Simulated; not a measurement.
Response properties of HgF (I4/mmm)

The conventional cell has a = 3.674 Å, b = 3.674 Å, c = 10.888 Å, α = 90.00°, β = 90.00°, γ = 90.00°. Hg (atom 1) has 1 F at 2.13 Å as nearest neighbours. Around F (atom 3) lie 1 Hg at 2.13 Å.

The program runs use the cell relaxed by PAW under their functional.

**Question.** How stiff is it? (PBEsol, all-electron LAPW, scalar-relativistic; a = 3.674, c = 10.888 Å; k mesh 8×8×8, strains of ±0.003, fixed occupations, basis error target 0.5 meV/atom)

**Answer.** Elastic moduli (Hill averages, relaxed ions; θ_D from sound speeds over directions): B = 42.5 GPa, G = 14.0 GPa, C11 = 37.4 GPa, C33 = 176 GPa, C44 = 12.8 GPa, ν = 0.352, θ_D = 138 K.

**Question.** How does it vibrate? (PBEsol, all-electron LAPW, scalar-relativistic; a = 3.674, c = 10.888 Å; k mesh 8×8×8, fixed occupations, basis error target 0.5 meV/atom; q mesh 1×1×1)

**Answer.** Harmonic phonons by finite displacements (no LO-TO term; negative means unstable): highest mode = 349 cm⁻¹, lowest optical at Γ = 41.3 cm⁻¹.

**Question.** How does it screen a field? (PBEsol, PAW on the program's default frozen-core files (fitted under PBE), scalar-relativistic; a = 3.674, c = 10.888 Å; k mesh 8×8×8, fixed occupations, cutoff 420 eV)

**Answer.** Dielectric response and Born charges by linear response (direction means): ε∞ = 4.79, largest |Z*| = 1.72 e, ε₀ = 15.8.

Limits of these numbers: no spin-orbit coupling on heavy atoms; no dispersion correction, so the spacing and stiffness between layers or molecules are poor; zone-boundary modes aren't tested (phonons, field response); frozen-core PAW files fitted under PBE, their cores solved anew for the functional of the run (field response); semilocal gaps are low, so ε∞ comes out large.

Wall times, where recorded: PBEsol phonon run (2 runs), 5.5 to 21 min each on one thread of Intel Xeon 6975P-C (Granite Rapids); PBEsol elastic-constant run (4 atoms), 40 min on 2 threads of Intel Xeon Platinum 8259CL (Skylake/Cascade Lake). Launch command of the longest: `dft run input.yaml --threads 2 --pin off --max-ram 5120MiB --backend cpu --events-out ev --progress --plain --runs-dir out`. This isn't a like-for-like benchmark. The hosts were shared with other jobs. The program was a development build.
